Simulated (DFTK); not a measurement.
AgO under changes of volume

One of the cells (13.963 Å³/atom); the others are scaled copies at fixed shape and fractional positions:

```
Ag O
1.0
     0.00000    2.40800    2.40800
     2.40800    0.00000    2.40800
     2.40800    2.40800    0.00000
Ag O
1 1
Direct
  0.00000 0.00000 0.00000
  0.75000 0.75000 0.75000
```

| Item | Value |
| --- | --- |
| Program | DFTK 0.8.2 |
| Functional | PBE |
| Potentials or basis | dojo.nc.sr.pbe.v0_4_1.standard.upf (PBE) |
| Cutoff | 1143 eV |
| k mesh | 10 × 10 × 10 |
| Occupations | fermi-dirac, width 0.05 eV |
| Spin | no spin polarisation |

```csv
volume (Å³/atom),energy over the lowest point (meV/atom),pressure (GPa)
13.125,194.31,30.2
13.404,145.55,25.7
13.683,104.27,21.6
13.963,?,?
14.242,41.23,14.7
14.521,18.17,11.7
14.800,0.00,9.1
```

Problem. What does the run at 13.963 Å³/atom give?

Solution. Energy over the lowest point 69.72 meV/atom; pressure 18.0 GPa.

Worked out: A Birch-Murnaghan fit of order 3 (a polynomial in V^(-2/3)) to the other rows has no minimum within the range. It gives 69.67 meV/atom at 13.963 Å³/atom, against the run's 69.72, and -dE/dV = 18.0 GPa, against 18.0.

Energies are extrapolated to zero smearing.

Caveats: the minimum lies near or beyond the end of the volumes run; an odd number of electrons without spin polarisation forces a metal; a magnetic or distorted state may lie lower.

Run times: 7 timed runs behind this (PBE single point; inputs of 2 atoms) took 86 s to 2.5 min of wall time each (median 89 s), on one thread of Intel Xeon Platinum 8375C (Ice Lake). Launch command: `julia --threads=1 run.jl`. The hosts were shared with other jobs, which can slow a run.
